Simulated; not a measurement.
**Ba7Cl2F12 — 37Cl NMR of the central transition**

Cell: a Materials Project structure (computed, not necessarily an observed phase).

Space group P-6 (No. 174); a = 10.6844, c = 4.1829 Å, γ = 120.00°.

| site | Wyckoff | site symmetry | x | y | z |
| --- | --- | --- | --- | --- | --- |
| Ba1 | 3k | m.. | 0.6214 | 0.5531 | 0.5000 |
| Ba4 | 3j | m.. | 0.7430 | 0.9663 | 0.0000 |
| Ba7 | 1c | -6.. | 0.3333 | 0.6667 | 0.0000 |
| Cl8 | 1b | -6.. | 0.0000 | 0.0000 | 0.5000 |
| Cl9 | 1e | -6.. | 0.6667 | 0.3333 | 0.0000 |
| F10 | 3k | m.. | 0.3829 | 0.2796 | 0.5000 |
| F13 | 3k | m.. | 0.5488 | 0.7647 | 0.5000 |
| F16 | 3j | m.. | 0.7640 | 0.7290 | 0.0000 |
| F19 | 3j | m.. | 0.4545 | 0.5108 | 0.0000 |

One atom of each set is listed.

Method: Kohn–Sham DFT, r2SCAN, plane waves and PAW, scalar-relativistic, 500 eV cutoff, Γ-centred 3×3×5 k-points, Fermi–Dirac smearing 0.02 eV.

37Cl has I = 3/2 and Q = -63.93 mb (Pyykkö 2018); at 16.4 T its Larmor frequency is ν₀ = 57.0 MHz. Only the quadrupole interaction is simulated: positions count from each site's isotropic chemical shift, and J coupling is left out, as are shift anisotropy and dipolar coupling, which fast spinning averages.

Question: What does the 37Cl spectrum (fast magic-angle spinning) show for each site?

Answer: 

```json
{"site": "Cl8", "first shell": "6 Ba at 3.33 Å", "C_Q (MHz)": "-1.14", "η": "0.00", "P_Q (MHz)": "1.14", "δ_QIS (ppm)": "-9.97", "breadth (kHz)": "1.22"}
{"site": "Cl9", "first shell": "6 Ba at 3.35 Å", "C_Q (MHz)": "-1.66", "η": "0.00", "P_Q (MHz)": "1.66", "δ_QIS (ppm)": "-21.2", "breadth (kHz)": "2.59"}
```

δ_QIS = −(ν_Q²/30ν₀²)[I(I+1) − 3/4](1 + η²/3) × 10⁶ ppm with ν_Q = 3|C_Q|/[2I(2I−1)]; it falls as 1/B₀² in ppm, and the breadth as 1/B₀ in kHz.

An axis of threefold or higher order runs through Cl8 and Cl9, so V_zz lies along it and η is zero.

Without spin–orbit coupling (the program notes it for Ba) the gradients can shift by some per cent, and by up to a factor of two, as the program warns.

Hardware: 1 thread of Arm Neoverse V2 (aarch64; 8 cores open to the job, memory cap 2.5 GiB, no GPU), a shared host with a load of 0.6 a core. Wall time 2.1 min, CPU time 2.1 min, peak memory 1.5 GiB.
